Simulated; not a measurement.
# Band table of RbLaS2

```
CELL_PARAMETERS angstrom
2.14800 1.24015 7.79620
-2.14800 1.24015 7.79620
0.00000 -2.48030 7.79620
ATOMIC_POSITIONS crystal
Rb 0.00000 0.00000 0.00000
La 0.50000 0.50000 0.50000
S 0.23370 0.23370 0.23370
S 0.76630 0.76630 0.76630
```

Atoms are numbered in the order listed.

The cell comes from COD entry 4030785, which wasn't checked; take it as a given geometry. The listed cell was then made from it by scaling, straining or moving an atom.

No spin–orbit coupling, which matters for the heavy atoms here.

The calculation used an electronic-structure code, DFT, LDA, all-electron LAPW, scalar-relativistic.

The runs use a Γ-centred 7×7×7 k mesh, Fermi–Dirac smearing of 0.01 eV, basis error target 0.5 meV/atom, no spin polarisation.

Path points, in fractions of the reciprocal vectors: Γ (0.000, 0.000, 0.000), T (0.500, 0.500, 0.500), H2 (0.816, 0.184, 0.500), H0 (0.500, -0.184, 0.184), L (0.500, 0.000, 0.000), S0 (0.342, -0.342, 0.000), S2 (0.658, 0.000, 0.342), F (0.500, 0.000, 0.500). Levels in eV from the valence-band top; bands 29 to 49, counted from the lowest band of the run. The gap is 2.42 eV, indirect from Γ to F (0.5, 0, 0.5).

```
# k(1/Å) point b29 b30 b31 b32 b33 b34 b35 b36 b37 b38 b39 b40 b41 b42 b43 b44 b45 b46 b47 b48 b49
0.000 Γ -14.98 -14.55 -14.55 -10.52 -10.24 -9.46 -9.46 -8.99 -2.17 -1.30 -1.30 -0.24 0.00 0.00 3.37 3.43 3.63 3.63 3.67 3.67 3.82
0.081 - -14.98 -14.55 -14.55 -10.56 -10.18 -9.46 -9.46 -9.00 -2.14 -1.29 -1.29 -0.30 -0.01 -0.01 3.35 3.50 3.63 3.63 3.68 3.68 3.82
0.161 - -14.98 -14.55 -14.55 -10.65 -10.05 -9.46 -9.46 -9.05 -2.06 -1.28 -1.28 -0.46 -0.03 -0.03 3.34 3.63 3.63 3.64 3.69 3.69 3.82
0.242 - -14.98 -14.55 -14.55 -10.72 -9.92 -9.46 -9.46 -9.12 -1.94 -1.27 -1.27 -0.66 -0.06 -0.06 3.32 3.63 3.63 3.72 3.72 3.74 3.82
0.322 - -14.98 -14.55 -14.55 -10.77 -9.81 -9.46 -9.46 -9.18 -1.81 -1.25 -1.25 -0.85 -0.08 -0.08 3.31 3.62 3.62 3.73 3.73 3.79 3.82
0.403 T -14.98 -14.55 -14.55 -10.78 -9.76 -9.46 -9.46 -9.21 -1.74 -1.25 -1.25 -0.94 -0.09 -0.09 3.31 3.62 3.62 3.74 3.74 3.80 3.82
0.588 - -14.95 -14.63 -14.56 -10.68 -9.88 -9.47 -9.43 -9.22 -1.69 -1.51 -1.21 -0.57 -0.29 -0.14 3.14 3.56 3.61 3.66 3.73 3.77 3.85
0.773 - -14.89 -14.81 -14.60 -10.45 -10.09 -9.50 -9.44 -9.23 -1.65 -1.57 -1.17 -0.60 -0.39 -0.17 2.98 3.39 3.58 3.60 3.69 3.71 3.85
0.958 - -14.97 -14.83 -14.67 -10.26 -10.18 -9.55 -9.47 -9.29 -1.56 -1.55 -1.13 -0.71 -0.64 -0.19 3.01 3.18 3.54 3.60 3.67 3.69 3.79
1.144 - -15.04 -14.81 -14.73 -10.32 -10.04 -9.57 -9.50 -9.37 -1.59 -1.38 -1.07 -0.85 -0.76 -0.35 3.10 3.18 3.51 3.60 3.65 3.67 3.76
1.329 H2 -14.99 -14.92 -14.73 -10.23 -10.13 -9.51 -9.48 -9.47 -1.45 -1.41 -1.18 -0.83 -0.80 -0.40 3.18 3.34 3.41 3.57 3.66 3.66 3.74
1.385 - -14.98 -14.93 -14.73 -10.21 -10.15 -9.51 -9.48 -9.46 -1.47 -1.40 -1.19 -0.83 -0.80 -0.40 3.19 3.36 3.40 3.57 3.66 3.66 3.74
1.441 - -14.98 -14.94 -14.73 -10.19 -10.17 -9.51 -9.48 -9.46 -1.48 -1.38 -1.20 -0.84 -0.80 -0.39 3.19 3.37 3.39 3.57 3.65 3.66 3.74
1.498 - -14.98 -14.94 -14.73 -10.19 -10.17 -9.51 -9.48 -9.46 -1.48 -1.38 -1.20 -0.84 -0.80 -0.39 3.19 3.37 3.39 3.57 3.65 3.66 3.74
1.554 - -14.98 -14.93 -14.73 -10.21 -10.15 -9.51 -9.48 -9.46 -1.47 -1.40 -1.19 -0.83 -0.80 -0.40 3.19 3.36 3.40 3.57 3.66 3.66 3.74
1.611 H0 -14.99 -14.92 -14.73 -10.23 -10.13 -9.51 -9.48 -9.47 -1.45 -1.41 -1.18 -0.83 -0.80 -0.40 3.18 3.34 3.41 3.57 3.66 3.66 3.74
1.718 - -15.00 -14.91 -14.73 -10.25 -10.12 -9.53 -9.46 -9.45 -1.48 -1.46 -1.12 -0.83 -0.82 -0.36 3.22 3.37 3.40 3.56 3.65 3.67 3.74
1.825 - -15.06 -14.83 -14.73 -10.37 -9.99 -9.58 -9.45 -9.43 -1.64 -1.44 -0.91 -0.84 -0.83 -0.36 3.17 3.40 3.42 3.55 3.63 3.68 3.75
1.933 - -15.11 -14.74 -14.74 -10.48 -9.85 -9.61 -9.46 -9.41 -1.80 -1.36 -0.92 -0.86 -0.61 -0.44 3.06 3.43 3.45 3.54 3.62 3.68 3.76
2.040 - -15.15 -14.74 -14.67 -10.55 -9.73 -9.63 -9.50 -9.40 -1.91 -1.22 -0.95 -0.92 -0.56 -0.39 2.94 3.44 3.48 3.54 3.61 3.68 3.77
2.147 L -15.16 -14.74 -14.65 -10.58 -9.65 -9.64 -9.54 -9.40 -1.95 -1.06 -1.04 -0.96 -0.62 -0.31 2.88 3.43 3.49 3.54 3.61 3.68 3.78
2.318 - -15.11 -14.77 -14.64 -10.53 -9.86 -9.54 -9.52 -9.36 -1.86 -1.33 -1.06 -0.81 -0.50 -0.31 2.90 3.46 3.50 3.55 3.60 3.67 3.77
2.489 - -14.97 -14.82 -14.62 -10.40 -10.08 -9.51 -9.49 -9.26 -1.68 -1.44 -1.08 -0.99 -0.29 -0.22 2.97 3.50 3.51 3.61 3.64 3.67 3.77
2.660 - -14.91 -14.77 -14.59 -10.34 -10.24 -9.49 -9.49 -9.15 -1.80 -1.35 -1.16 -0.83 -0.19 -0.15 3.09 3.53 3.57 3.66 3.66 3.76 3.79
2.831 - -14.96 -14.62 -14.56 -10.46 -10.24 -9.47 -9.46 -9.04 -2.05 -1.32 -1.25 -0.29 -0.20 -0.06 3.28 3.56 3.59 3.65 3.66 3.71 3.84
3.002 Γ -14.98 -14.55 -14.55 -10.52 -10.24 -9.46 -9.46 -8.99 -2.17 -1.30 -1.30 -0.24 0.00 0.00 3.37 3.43 3.63 3.63 3.67 3.67 3.82
3.202 - -14.95 -14.64 -14.57 -10.43 -10.24 -9.48 -9.47 -9.05 -2.01 -1.33 -1.24 -0.37 -0.19 -0.10 3.25 3.55 3.62 3.63 3.71 3.72 3.79
3.402 - -14.88 -14.83 -14.61 -10.29 -10.24 -9.51 -9.48 -9.20 -1.64 -1.35 -1.28 -0.82 -0.38 -0.15 3.14 3.47 3.60 3.61 3.68 3.71 3.78
3.602 - -14.99 -14.81 -14.69 -10.24 -10.22 -9.56 -9.41 -9.33 -1.68 -1.29 -1.26 -0.73 -0.70 -0.20 3.19 3.31 3.55 3.61 3.65 3.66 3.76
3.802 - -15.03 -14.84 -14.73 -10.21 -10.20 -9.57 -9.42 -9.40 -1.74 -1.22 -1.11 -0.98 -0.67 -0.30 3.23 3.30 3.48 3.57 3.65 3.66 3.75
4.002 S0 -14.97 -14.94 -14.73 -10.18 -10.18 -9.51 -9.48 -9.46 -1.49 -1.37 -1.20 -0.84 -0.80 -0.39 3.19 3.37 3.39 3.57 3.65 3.66 3.74
4.057 - -14.97 -14.94 -14.73 -10.19 -10.17 -9.51 -9.48 -9.46 -1.47 -1.40 -1.19 -0.83 -0.80 -0.39 3.20 3.37 3.39 3.57 3.65 3.66 3.74
4.111 - -14.97 -14.95 -14.73 -10.19 -10.17 -9.51 -9.47 -9.47 -1.45 -1.42 -1.19 -0.83 -0.81 -0.39 3.20 3.37 3.39 3.57 3.66 3.66 3.74
4.165 - -14.97 -14.95 -14.73 -10.19 -10.17 -9.51 -9.47 -9.47 -1.45 -1.42 -1.19 -0.83 -0.81 -0.39 3.20 3.37 3.39 3.57 3.66 3.66 3.74
4.220 - -14.97 -14.94 -14.73 -10.19 -10.17 -9.51 -9.48 -9.46 -1.47 -1.40 -1.19 -0.83 -0.80 -0.39 3.20 3.37 3.39 3.57 3.65 3.66 3.74
4.274 S2 -14.97 -14.94 -14.73 -10.18 -10.18 -9.51 -9.48 -9.46 -1.49 -1.37 -1.20 -0.84 -0.80 -0.39 3.19 3.37 3.39 3.57 3.65 3.66 3.74
4.367 - -15.03 -14.87 -14.73 -10.19 -10.18 -9.53 -9.52 -9.39 -1.69 -1.22 -1.10 -0.93 -0.72 -0.40 3.06 3.40 3.41 3.59 3.66 3.66 3.75
4.459 - -15.09 -14.79 -14.74 -10.23 -10.19 -9.55 -9.54 -9.31 -1.89 -1.22 -1.02 -0.79 -0.70 -0.38 2.86 3.43 3.43 3.60 3.67 3.67 3.77
4.552 - -15.13 -14.74 -14.72 -10.27 -10.19 -9.56 -9.55 -9.23 -2.06 -1.19 -1.08 -0.73 -0.50 -0.34 2.65 3.44 3.47 3.60 3.67 3.67 3.80
4.644 - -15.15 -14.74 -14.67 -10.30 -10.20 -9.57 -9.55 -9.18 -2.18 -1.16 -1.11 -0.77 -0.31 -0.28 2.48 3.45 3.49 3.60 3.68 3.68 3.83
4.737 F -15.16 -14.75 -14.65 -10.32 -10.20 -9.57 -9.54 -9.17 -2.22 -1.15 -1.13 -0.79 -0.29 -0.20 2.42 3.46 3.50 3.60 3.68 3.68 3.85
```

Timing: the run behind this (4 atoms in its input) needed 68 s (wall time) on one thread of Arm Neoverse V1, with a peak memory of 0.53 GiB. The command was `dft run input.yaml --threads 1 --pin off --max-ram 4096MiB --backend cpu --events-out ev --progress --plain --runs-dir out`. The host was shared, so the time is rough. The program was a development build.
